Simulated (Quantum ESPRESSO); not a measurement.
NbTe2:

```
Te Nb
1.0
     3.72046    0.00000    0.00000
    -1.86023    3.22202    0.00000
     0.00000    0.00000    7.14827
Te Nb
2 1
Direct
  0.33333 0.66667 0.25437
  0.66667 0.33333 0.74563
  0.00000 0.00000 0.00000
```

Measurements of this composition are mostly on another form, of space group No. 12.

```yaml
Program: Quantum ESPRESSO 7.5
Task: single point
Functional: PBEsol
Potentials_or_basis: GBRV 1.5 PBEsol
Cutoff: 612 eV
Density_cutoff: 4898 eV
k_mesh: 8 × 8 × 4
Occupations: fermi-dirac, width 0.05 eV
Spin: no spin polarisation
```

On this cell: pressure -3.3 GPa; largest force 0.104 eV/Å; band gap on the k mesh none (metal or under the smearing width).

The same run follows on a disturbed copy (atoms moved at random, drawn with an rms of 0.05 Å):

```
Te Nb
1.0
     3.72046    0.00000    0.00000
    -1.86023    3.22202    0.00000
     0.00000    0.00000    7.14827
Te Nb
2 1
Direct
  0.33429 0.67666 0.25116
  0.67594 0.34340 0.74120
  0.00660 0.00327 0.99994
```

What does the disturbed cell give?

The energy (extrapolated to zero smearing) moves by +3.6 meV/atom; pressure -3.4 GPa; largest force 0.465 eV/Å; band gap on the k mesh none (metal or under the smearing width).

Forces in eV/Å, atoms in the order of the input:
```
Te   0.150 -0.078  0.072
Te  -0.021 -0.064  0.352
Nb  -0.129  0.142 -0.424
```

Stress tensor (GPa, compression positive):
```
-3.74 -0.22  0.55
-0.22 -3.80 -0.04
 0.55 -0.04 -2.75
```

Caveats: this functional lacks dispersion, which binds the layers, so the pressure and a relaxed spacing across them are unreliable (some runs).

Time and hardware: of two timed runs behind this (PBEsol single point; inputs of 3 atoms), the shorter took 25 s of wall time and the longer 63 s, on 2 MPI ranks of Arm Neoverse V1. Launch command of the longer: `OMP_NUM_THREADS=1 mpirun -n 2 pw.x -nk 2 -in pw.in > pw.out`. The hosts were shared, so the times are rough.
